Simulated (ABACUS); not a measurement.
# SnS2 (Berndtite-2T) (P-3m1) in ABACUS: further runs

The runs below take SnS2 (Berndtite-2T) through band structure, equation of state, with r2SCAN, HLE16.

Everything below comes from runs of ABACUS 3.10.1. Logs are shortened: lines on timing, memory, paths and dates and some standing lists are left out, and cuts for length are marked.

**1. The structure**

It takes space group P-3m1 (No. 164, trigonal). Conventional cell: a = 3.639 Å, b = 3.639 Å, c = 5.868 Å, α = 90.00°, β = 90.00°, γ = 120.00°. Sn (site symmetry -3m) is surrounded by 6 S at 2.56 Å. S (site symmetry 3m) is surrounded by 3 Sn at 2.56 Å.

**2. Band structure, r2SCAN**

INPUT

```
INPUT_PARAMETERS
suffix              SnS2
calculation         nscf
basis_type          pw
pseudo_dir          ./
symmetry            -1
dft_functional      MGGA_X_R2SCAN+MGGA_C_R2SCAN
ecutwfc             84.0
pseudo_rcut         10
nspin               1
nbands              23
ks_solver           dav
smearing_method     fd
smearing_sigma      0.00367493
scf_thr             1e-08
scf_nmax            100
mixing_type         broyden
mixing_beta         0.7
mixing_tau          1
init_chg            file
pw_diag_thr         1e-07
out_band            1
kpar                4
```

STRU

```
ATOMIC_SPECIES
Sn 118.7100 Sn_ONCV_PBE-1.2.upf
S 32.0600 S_ONCV_PBE-1.2.upf

LATTICE_CONSTANT
1.8897261246

LATTICE_VECTORS
3.6390000000 0.0000000000 0.0000000000
-1.8195000000 3.1514664444 0.0000000000
0.0000000000 0.0000000000 5.8680000000

ATOMIC_POSITIONS
Direct

Sn
0.0
1
0.0000000000 0.0000000000 0.0000000000 1 1 1

S
0.0
2
0.6666666667 0.3333333333 0.7500000000 1 1 1
0.3333333333 0.6666666667 0.2500000000 1 1 1
```

KPT

```
K_POINTS
12
Line
0.00000000 0.00000000 0.00000000 10 // G
0.50000000 0.00000000 0.00000000 10 // M
0.33333333 0.33333333 0.00000000 10 // K
0.00000000 0.00000000 0.00000000 10 // G
0.00000000 0.00000000 0.50000000 10 // A
0.50000000 0.00000000 0.50000000 10 // L
0.33333333 0.33333333 0.50000000 10 // H
0.00000000 0.00000000 0.50000000 1 // A
0.50000000 0.00000000 0.50000000 10 // L
0.50000000 0.00000000 0.00000000 1 // M
0.33333333 0.33333333 0.00000000 10 // K
0.33333333 0.33333333 0.50000000 1 // H
```

Potentials or basis: SG15 ONCV 1.2 PBE, plane waves.

On the command line:

```sh
> OMP_NUM_THREADS=1 mpirun -np 4 abacus > log
```

running log:

```text
ABACUS v3.10.1

               Atomic-orbital Based Ab-initio Computation at UStc

 ------------------------------------------------------------------------------------

 READING GENERAL INFORMATION
                           global_out_dir = OUT.SnS2/
                           global_in_card = INPUT
                               pseudo_dir = ./
                              orbital_dir =
                                    DSIZE = 4
                                    GSIZE = 1

 READING UNITCELL INFORMATION
                                    ntype = 2
                  lattice constant (Bohr) = 1.88973
              lattice constant (Angstrom) = 1

 READING ATOM TYPE 1
                               atom label = Sn
                      L=0, number of zeta = 1
                      L=1, number of zeta = 1
                      L=2, number of zeta = 1
             number of atom for this type = 1

 READING ATOM TYPE 2
                               atom label = S
                      L=0, number of zeta = 1
                      L=1, number of zeta = 1
                      L=2, number of zeta = 1
             number of atom for this type = 2

                        TOTAL ATOM NUMBER = 3
DIRECT COORDINATES
    atom                   x                   y                   z     mag                  vx                  vy                  vz
taud_Sn1            0.0000000000        0.0000000000        0.0000000000  0.0000        0.0000000000        0.0000000000        0.0000000000
taud_S1            0.6666666667        0.3333333333        0.7500000000  0.0000        0.0000000000        0.0000000000        0.0000000000
taud_S2            0.3333333333        0.6666666667        0.2500000000  0.0000        0.0000000000        0.0000000000        0.0000000000

                          Volume (Bohr^3) = 454.131
                             Volume (A^3) = 67.2952

 Lattice vectors: (Cartesian coordinate: in unit of a_0)
               +3.639                  +0                  +0
              -1.8195            +3.15147                  +0
                   +0                  +0              +5.868
 Reciprocal vectors: (Cartesian coordinate: in unit of 2 pi/a_0)
            +0.274801           +0.158656                  -0
                   -0           +0.317313                  -0
                   +0                  -0           +0.170416
 The esolver type has been set to : ksdft_pw

                PAO radial cut off (Bohr) = 10

 Read in pseudopotential file is Sn_ONCV_PBE-1.2.upf
                     pseudopotential type = NC
          exchange-correlation functional = PBE
                 nonlocal core correction = 0
                        valence electrons = 14
                                     lmax = 2
                           number of zeta = 0
                     number of projectors = 6
                           L of projector = 0
                           L of projector = 0
                           L of projector = 1
                           L of projector = 1
                           L of projector = 2
                           L of projector = 2
 XC functional updated to : MGGA_X_R2SCAN+MGGA_C_R2SCAN
          exchange-correlation functional = MGGA_X_R2SCAN+MGGA_C_R2SCAN
                PAO radial cut off (Bohr) = 10

 Read in pseudopotential file is S_ONCV_PBE-1.2.upf
                     pseudopotential type = NC
          exchange-correlation functional = PBE
                 nonlocal core correction = 0
                        valence electrons = 6
                                     lmax = 1
                           number of zeta = 0
                     number of projectors = 4
                           L of projector = 0
                           L of projector = 0
                           L of projector = 1
                           L of projector = 1
 XC functional updated to : MGGA_X_R2SCAN+MGGA_C_R2SCAN
          exchange-correlation functional = MGGA_X_R2SCAN+MGGA_C_R2SCAN
     initial pseudo atomic orbital number = 0

 SETUP THE ELECTRONS NUMBER
            electron number of element Sn = 14
      total electron number of element Sn = 14
             electron number of element S = 6
       total electron number of element S = 12
            AUTOSET number of electrons:  = 26
                           occupied bands = 13
                                   NBANDS = 23
                                   NLOCAL = 27

%%%%%%%%%%%%%%%%%%%%%%%%%%%%%%%%%%%%%%%%%%%%%%%%%%%%%%%%%%%%%%%%%%%%%%%%%%%%%%%%%%%%%%%%%%%%%%%%%%%%%%%%%%
 Warning: the number of valence electrons in pseudopotential > 4 for Sn: [Kr] 4d10 5s2 5p2
 Pseudopotentials with additional electrons can yield (more) accurate outcomes, but may be less efficient.
 If you're confident that your chosen pseudopotential is appropriate, you can safely ignore this warning.
%%%%%%%%%%%%%%%%%%%%%%%%%%%%%%%%%%%%%%%%%%%%%%%%%%%%%%%%%%%%%%%%%%%%%%%%%%%%%%%%%%%%%%%%%%%%%%%%%%%%%%%%%%

 SETUP THE PLANE WAVE BASIS
 energy cutoff for charge/potential (unit:Ry) = 336
            fft grid for charge/potential = [ 45, 45, 72 ]
                        fft grid division = [ 1, 1, 1 ]
        big fft grid for charge/potential = [ 45, 45, 72 ]
                                     nbxx = 145800
                                     nrxx = 145800

 SETUP PLANE WAVES FOR CHARGE/POTENTIAL
                    number of plane waves = 47183
                         number of sticks = 1099

 PARALLEL PW FOR CHARGE/POTENTIAL
     PROC   COLUMNS(POT)             PW
        1           1099          47183
 --------------- sum -------------------
        1           1099          47183
                            number of |g| = 2174
                                  max |g| = 30.3918
                                  min |g| = 0

----------- Double Check Mixing Parameters Begin ------------
mixing_type: broyden
mixing_beta: 0.7
mixing_gg0: 1
mixing_gg0_min: 0.1
mixing_ndim: 8
----------- Double Check Mixing Parameters End ------------

 SETUP K-POINTS
                                    nspin = 1
                                   nkstot = 93
K-POINTS DIRECT COORDINATES
 KPOINTS    DIRECT_X    DIRECT_Y    DIRECT_Z  WEIGHT
       1  0.00000000  0.00000000  0.00000000  1.0000
       2  0.05000000  0.00000000  0.00000000  1.0000
       3  0.10000000  0.00000000  0.00000000  1.0000
       4  0.15000000  0.00000000  0.00000000  1.0000
       5  0.20000000  0.00000000  0.00000000  1.0000
       6  0.25000000  0.00000000  0.00000000  1.0000
[... 22 lines left out ...]
      29  0.06666667  0.06666667  0.00000000  1.0000
      30  0.03333333  0.03333333  0.00000000  1.0000
[... 63 further k points ...]

           k-point number in this process = 24
       minimum distributed K point number = 23

[... K-POINTS CARTESIAN COORDINATES: 24 rows ...]

[... K-POINTS DIRECT COORDINATES: 24 rows ...]

 SETUP PLANE WAVES FOR WAVE FUNCTIONS
     energy cutoff for wavefunc (unit:Ry) = 84
              fft grid for wave functions = [ 45, 45, 72 ]
                    number of plane waves = 7163
                         number of sticks = 313

 PARALLEL PW FOR WAVE FUNCTIONS
     PROC   COLUMNS(POT)             PW
        1            313           7163
 --------------- sum -------------------
        1            313           7163

 SETUP NONLOCAL PSEUDOPOTENTIALS IN PLANE WAVE BASIS
 Sn non-local projectors:
 projector 1 L=0
 projector 2 L=0
 projector 3 L=1
 projector 4 L=1
 projector 5 L=2
 projector 6 L=2
 S non-local projectors:
 projector 1 L=0
 projector 2 L=0
 projector 3 L=1
 projector 4 L=1
      TOTAL NUMBER OF NONLOCAL PROJECTORS = 34

 Init Non-Local PseudoPotential table :
 Init Non-Local-Pseudopotential done.

                                     npwx = 5948

 -------------------------------------------
 NONSELF-CONSISTENT
 -------------------------------------------
                                 init_chg = file
 try to read charge from file
 Read in the charge density: OUT.SnS2//SnS2-CHARGE-DENSITY.restart
 try to read kinetic energy density from file
 Read in the kinetic energy density: OUT.SnS2//SnS2-TAU-DENSITY.restart

 PW ALGORITHM --------------- ION=   1  ELEC=   1--------------------------------

 k(1/93) Iter steps (avg)=31 threshold=1e-07
 k(2/93) Iter steps (avg)=24 threshold=1e-07
 k(3/93) Iter steps (avg)=18 threshold=1e-07

 k(4/93) Iter steps (avg)=19 threshold=1e-07

 k(5/93) Iter steps (avg)=18 threshold=1e-07

 k(6/93) Iter steps (avg)=19 threshold=1e-07
 k(7/93) Iter steps (avg)=21 threshold=1e-07
 k(8/93) Iter steps (avg)=29 threshold=1e-07

 k(9/93) Iter steps (avg)=34 threshold=1e-07
 k(10/93) Iter steps (avg)=26 threshold=1e-07
 k(11/93) Iter steps (avg)=23 threshold=1e-07
 k(12/93) Iter steps (avg)=21 threshold=1e-07

 k(13/93) Iter steps (avg)=25 threshold=1e-07
 k(14/93) Iter steps (avg)=29 threshold=1e-07

 k(15/93) Iter steps (avg)=42 threshold=1e-07

 k(16/93) Iter steps (avg)=43 threshold=1e-07

 k(17/93) Iter steps (avg)=50 threshold=1e-07
 k(18/93) Iter steps (avg)=28 threshold=1e-07
 k(19/93) Iter steps (avg)=25 threshold=1e-07
 k(20/93) Iter steps (avg)=28 threshold=1e-07
 k(21/93) Iter steps (avg)=26 threshold=1e-07
 k(22/93) Iter steps (avg)=28 threshold=1e-07
 k(23/93) Iter steps (avg)=27 threshold=1e-07
 k(24/93) Iter steps (avg)=27 threshold=1e-07
[... levels at 24 k points of this process ...]

 Density error is 0.00000000000
                          Error Threshold = 1.00000000000e-07
----------------------------------------------------------
     Energy           Rydberg                 eV
----------------------------------------------------------
 E_KohnSham     -160.8585273825      -2188.5925442912
 E_KS(sigma->0) -160.8585273796      -2188.5925442516
 E_Harris       -160.8585273825      -2188.5925442912
 E_band         -7.6675196003        -104.3219560912
 E_one_elec     -64.2421019121       -874.0586375012
 E_Hartree      44.0887858393        599.8587053165
 E_xc           -23.1325239154       -314.7341343713
 E_Ewald        -117.5726873885      -1599.6584776562
 E_entropy(-TS) -0.0000000058        -0.0000000791
 E_descf        0.0000000000         0.0000000000
 E_exx          0.0000000000         0.0000000000
 E_Fermi        0.5829078103         7.9308676292
----------------------------------------------------------

 charge density convergence is achieved
 final etot is -2188.5925443 eV
 EFERMI = 7.9308676292 eV

 STATE ENERGY(eV) AND OCCUPATIONS    NSPIN == 1
 1/24 kpoint (Cartesian) = 0.0000 0.0000 0.0000 (5871 pws)
       1       -13.7082      0.0215054
       2       -13.7082      0.0215054
       3       -13.6262      0.0215054
       4       -13.6041      0.0215054
       5       -13.6041      0.0215054
       6       -7.38349      0.0215054
[... 15 lines left out ...]
      22        19.2592        0.00000
      23        19.2592        0.00000

 2/24 kpoint (Cartesian) = 0.013740 0.0079328 0.0000 (5865 pws)
       1       -13.7105      0.0215054
       2       -13.7065      0.0215054
       3       -13.6248      0.0215054
       4       -13.6054      0.0215054
       5       -13.6040      0.0215054
       6       -7.35421      0.0215054
[... 15 lines left out ...]
      22        18.7804        0.00000
      23        19.0999        0.00000

 3/24 kpoint (Cartesian) = 0.027480 0.015866 0.0000 (5867 pws)
       1       -13.7176      0.0215054
       2       -13.7016      0.0215054
       3       -13.6209      0.0215054
       4       -13.6088      0.0215054
       5       -13.6034      0.0215054
       6       -7.26679      0.0215054
[... 15 lines left out ...]
      22        18.5067        0.00000
      23        18.9403        0.00000

 4/24 kpoint (Cartesian) = 0.041220 0.023798 0.0000 (5877 pws)
       1       -13.7292      0.0215054
       2       -13.6944      0.0215054
       3       -13.6179      0.0215054
       4       -13.6102      0.0215054
       5       -13.6020      0.0215054
       6       -7.12268      0.0215054
[... 15 lines left out ...]
      22        18.3928        0.00000
      23        19.0160        0.00000

 5/24 kpoint (Cartesian) = 0.054960 0.031731 0.0000 (5889 pws)
       1       -13.7447      0.0215054
       2       -13.6863      0.0215054
       3       -13.6227      0.0215054
       4       -13.6027      0.0215054
       5       -13.5991      0.0215054
       6       -6.92476      0.0215054
[... 15 lines left out ...]
      22        18.3716        0.00000
      23        19.3527        0.00000

 6/24 kpoint (Cartesian) = 0.068700 0.039664 0.0000 (5895 pws)
       1       -13.7624      0.0215054
       2       -13.6790      0.0215054
       3       -13.6291      0.0215054
       4       -13.5944      0.0215054
       5       -13.5927      0.0215054
       6       -6.67819      0.0215054
[... 15 lines left out ...]
      22        18.9289        0.00000
      23        19.8827        0.00000

[... levels at 18 further k points ...]

 --------------------------------------------
 !FINAL_ETOT_IS -2188.592544291154 eV
 --------------------------------------------

 Output bands in file: OUT.SnS2/BANDS_1.dat
```

Run time: 68 s. Hardware: 4 MPI ranks of Intel Xeon 6975P-C (Granite Rapids), shared host; peak memory 0.64 GiB.

What came out:

```
Band gap along the path : 1.47 eV, indirect (least direct gap 1.99 eV)
```

Levels at the corners of the path, in eV from the Fermi level:
```csv
point,band 9,band 10,band 11,band 12,band 13,band 14,band 15,band 16,band 17,band 18
Γ,-1.44,-1.44,-1.09,-1.09,-0.75,1.32,3.35,5.02,5.02,8.99
M,-5.28,-3.59,-3.42,-1.79,-1.02,1.06,4.18,5.77,5.78,7.40
K,-4.41,-4.41,-4.10,-2.18,-2.18,1.35,6.76,6.76,7.48,7.73
Γ,-1.44,-1.44,-1.09,-1.09,-0.75,1.32,3.35,5.02,5.02,8.99
A,-2.75,-1.53,-1.53,-0.95,-0.95,2.50,3.41,4.76,4.76,8.72
L,-5.75,-3.25,-2.62,-1.48,-1.39,0.81,4.41,5.22,6.33,6.63
H,-4.95,-4.95,-4.49,-1.08,-1.08,2.39,5.10,5.10,6.77,8.48
A,-2.75,-1.53,-1.53,-0.95,-0.95,2.50,3.41,4.76,4.76,8.72
L,-5.75,-3.25,-2.62,-1.48,-1.39,0.81,4.41,5.22,6.33,6.63
M,-5.28,-3.59,-3.42,-1.79,-1.02,1.06,4.18,5.77,5.78,7.40
K,-4.41,-4.41,-4.10,-2.18,-2.18,1.35,6.76,6.76,7.48,7.73
H,-4.95,-4.95,-4.49,-1.08,-1.08,2.39,5.10,5.10,6.77,8.48
```

Caveat: the density is read from an earlier self-consistent run, whose mesh may be coarse; spin-orbit coupling is left out, which moves the levels of the heavy elements.

**3. Band structure, HLE16**

Changes to INPUT since step 2:

```diff
@@ -6,4 +6,4 @@
 symmetry            -1
-dft_functional      MGGA_X_R2SCAN+MGGA_C_R2SCAN
-ecutwfc             84.0
+dft_functional      GGA_XC_HLE16
+ecutwfc             73.0
 pseudo_rcut         10
@@ -18,3 +18,2 @@
 mixing_beta         0.7
-mixing_tau          1
 init_chg            file
```

Changes to STRU since step 2:

```diff
@@ -1,4 +1,4 @@
 ATOMIC_SPECIES
-Sn 118.7100 Sn_ONCV_PBE-1.2.upf
-S 32.0600 S_ONCV_PBE-1.2.upf
+Sn 118.7100 Sn.upf
+S 32.0600 S.upf
```

KPT is that of step 2.

Potentials or basis: PseudoDojo NC SR 0.4.1 PBE standard, plane waves.

On the command line:

```sh
> OMP_NUM_THREADS=1 mpirun -np 4 abacus > log
```

Run time: 21 s. Hardware: 4 MPI ranks of Intel Xeon Platinum 8375C at 2.90GHz (Ice Lake), shared host; peak memory 0.56 GiB.

The run converged. Its results:

```yaml
Band_gap_along_the_path: 1.95 eV, indirect (least direct gap 2.44 eV)
```

Levels at the corners of the path, in eV from the Fermi level:
```
point  band 9  band 10  band 11  band 12  band 13  band 14  band 15  band 16  band 17  band 18
    Γ   -1.58    -1.58    -1.38    -1.38    -0.99     1.56     3.61     4.98     4.98     8.63
    M   -4.96    -3.36    -3.31    -1.74    -1.31     1.16     4.42     5.68     6.01     6.97
    K   -4.22    -4.22    -3.89    -2.09    -2.09     1.54     6.38     6.38     7.04     8.14
    Γ   -1.58    -1.58    -1.38    -1.38    -0.99     1.56     3.61     4.98     4.98     8.63
    A   -2.44    -1.66    -1.66    -1.27    -1.27     2.39     3.65     4.77     4.77     8.61
    L   -5.30    -3.17    -2.64    -1.57    -1.57     0.99     4.67     5.50     6.24     6.29
    H   -4.62    -4.62    -4.16    -1.31    -1.31     2.22     5.23     5.23     6.62     9.35
    A   -2.44    -1.66    -1.66    -1.27    -1.27     2.39     3.65     4.77     4.77     8.61
    L   -5.30    -3.17    -2.64    -1.57    -1.57     0.99     4.67     5.50     6.24     6.29
    M   -4.96    -3.36    -3.31    -1.74    -1.31     1.16     4.42     5.68     6.01     6.97
    K   -4.22    -4.22    -3.89    -2.09    -2.09     1.54     6.38     6.38     7.04     8.14
    H   -4.62    -4.62    -4.16    -1.31    -1.31     2.22     5.23     5.23     6.62     9.35
```

Caveat: the potentials were made for a functional far from this one; the density is read from an earlier self-consistent run, whose mesh may be coarse; spin-orbit coupling is left out, which moves the levels of the heavy elements.

(Part 1 of 2 ends here.)
